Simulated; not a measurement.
Crystal: Sb.

```xyz
2
Lattice="2.1542 1.2437 3.7580 -2.1542 1.2437 3.7580 0.0000 -2.4875 3.7580" Properties=species:S:1:pos:R:3 pbc="T T T"
Sb    0.0000    0.0000    8.6416
Sb    0.0000    0.0000    2.6324
```

| Item | Value |
| --- | --- |
| Program | unnamed code |
| Task | relaxation of cell and atoms |
| Functional | exchange-only PBE |
| Potentials or basis | built-in PAW |
| Cutoff | 420 eV (not typed: the program's choice for these potentials) |
| k mesh | 8 × 8 × 8 |
| Occupations | fermi-dirac, width 0.05 eV |
| Spin | no spin polarisation |

At the start: volume 30.21 Å³/atom.

Q: How do energy, volume and symmetry change on relaxing?

A: It ends after 35 steps and the volume is 64.27 Å³/atom (+112.8 %); space group R-3m (No. 166, to 0.05 Å).

Step by step:
| step | energy change (eV) | largest force (eV/Å) | volume (Å³) |
| --- | --- | --- | --- |
| 1 | 0.0000 | 0.2997 | 60.41 |
| 2 | -0.4278 | 0.3943 | 69.69 |
| 3 | -0.5483 | 0.2472 | 75.72 |
| 4 | -0.6019 | 0.1215 | 77.94 |
| 5 | -0.6282 | 0.0642 | 81.22 |
| 6 | -0.6293 | 0.0105 | 82.02 |
| 7 | -0.6294 | 0.0020 | 81.92 |
| 8 | -0.6619 | 0.0056 | 81.92 |
| 9 | -0.6868 | 0.0546 | 84.16 |
| 10 | -0.7130 | 0.0262 | 87.05 |
| 11 | -0.7343 | 0.0120 | 89.40 |
| 12 | -0.7489 | 0.0278 | 91.74 |
| 13 | -0.7527 | 0.0013 | 93.27 |
| 14 | -0.7698 | 0.0035 | 93.27 |
| 15 | -0.7857 | 0.0361 | 96.14 |
| 16 | -0.7982 | 0.1396 | 98.34 |
| 17 | -0.8078 | 0.1845 | 101.47 |
| 18 | -0.8174 | 0.0019 | 103.61 |
| 19 | -0.8181 | 0.0151 | 105.95 |
| 20 | -0.8185 | 0.0024 | 105.28 |
| 21 | -0.8270 | 0.0053 | 105.28 |
| 22 | -0.8325 | 0.0038 | 107.43 |
| 23 | -0.8381 | 0.0105 | 110.30 |
| 24 | -0.8422 | 0.0105 | 113.19 |
| 25 | -0.8443 | 0.0018 | 116.21 |
| 26 | -0.8443 | 0.0098 | 118.04 |
| 27 | -0.8444 | 0.0153 | 117.44 |
| 28 | -0.8445 | 0.0004 | 117.52 |
| 29 | -0.8477 | 0.0010 | 117.52 |
| 30 | -0.8488 | 0.0004 | 119.08 |
| 31 | -0.8503 | 0.0110 | 122.07 |
| 32 | -0.8512 | 0.0130 | 125.09 |
| 33 | -0.8514 | 0.0115 | 128.16 |
| 34 | -0.8514 | 0.0012 | 128.54 |
| 35 | -0.8528 | 0.0021 | 128.54 |

Final structure:
```xyz
2
Lattice="2.2114 1.2768 7.5874 -2.2114 1.2768 7.5874 0.0000 -2.5536 7.5874" Properties=species:S:1:pos:R:3 pbc="T T T"
Sb    0.0000    0.0000   18.1508
Sb    0.0000    0.0000    4.6116
```

Caveat: the volume moved by over 15 %; the plane-wave basis is chosen anew once the cell has moved, so the energies of steps on either side of that aren't comparable; the volume moved by +113 % from the deposited cell, more than functionals usually miss; the PAW data sets come from PBE, with cores solved anew for the run's functional, which leaves a small shift of forces and pressure.

The run behind this (2 atoms in its input) needed 90 s of wall time on 2 threads of Arm Neoverse V1, with a peak memory of 0.53 GiB. The command was `dft run input.yaml --threads 2 --pin off --max-ram 5120MiB --backend cpu --events-out ev --progress --plain --runs-dir out`. The host was shared, and the program was a development build.
